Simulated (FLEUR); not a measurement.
InCo3N under changes of volume

One of the cells (11.211 Å³/atom); the others are scaled copies at fixed shape and fractional positions:

```
In Co N
1.0
     3.82710    0.00000    0.00000
     0.00000    3.82710    0.00000
     0.00000    0.00000    3.82710
In Co N
1 3 1
Direct
  0.00000 0.00000 0.00000
  0.00000 0.50000 0.50000
  0.50000 0.00000 0.50000
  0.50000 0.50000 0.00000
  0.50000 0.50000 0.50000
```

The cell comes from a database or a generator and needn't be the stable form of this composition.

```yaml
Program: FLEUR MaX-R8.1 (later development tree)
Functional: PBE
Potentials_or_basis: all-electron
Basis: FLAPW
Kmax: 5.33 1/bohr
k_mesh: 7 × 7 × 7
Occupations: fermi-dirac, width 0.05 eV
Spin: collinear spin, ferromagnetic start
Starting_moments: "[0.0, 2.0, 2.0, 2.0, 0.0] μB"
```

```csv
volume (Å³/atom),energy over the lowest point (meV/atom),moment (μB per cell)
10.538,46.57,2.59
10.762,24.49,2.66
10.987,?,?
11.211,2.07,2.80
11.435,0.00,2.87
11.659,3.26,2.93
11.884,11.45,2.98
```

Question: What does the run at 10.987 Å³/atom give?

Answer: Energy over the lowest point 9.92 meV/atom; moment 2.73 μB per cell.

Worked out: A Birch-Murnaghan fit of order 3 (a polynomial in V^(-2/3)) to the other rows has its minimum at 11.40 Å³/atom with B0 = V·E''(V) = 196 GPa and B' = 4.7. It gives 9.92 meV/atom at 10.987 Å³/atom, against the run's 9.92. A parabola through the other rows of the moment, of slope 0.311 μB per Å³/atom there, gives 2.74 μB, against the run's 2.73.

Energies are extrapolated to zero smearing.

Timing: 7 timed runs behind this (PBE equation of state; inputs of 5 atoms) took 10 to 12 min of wall time each (median 12 min), on one thread of Arm Neoverse V1. Launch command: `inpgen -f crystal.txt -profile fastHighL; fleur_MPI`. The hosts were shared with other jobs, which can slow a run.
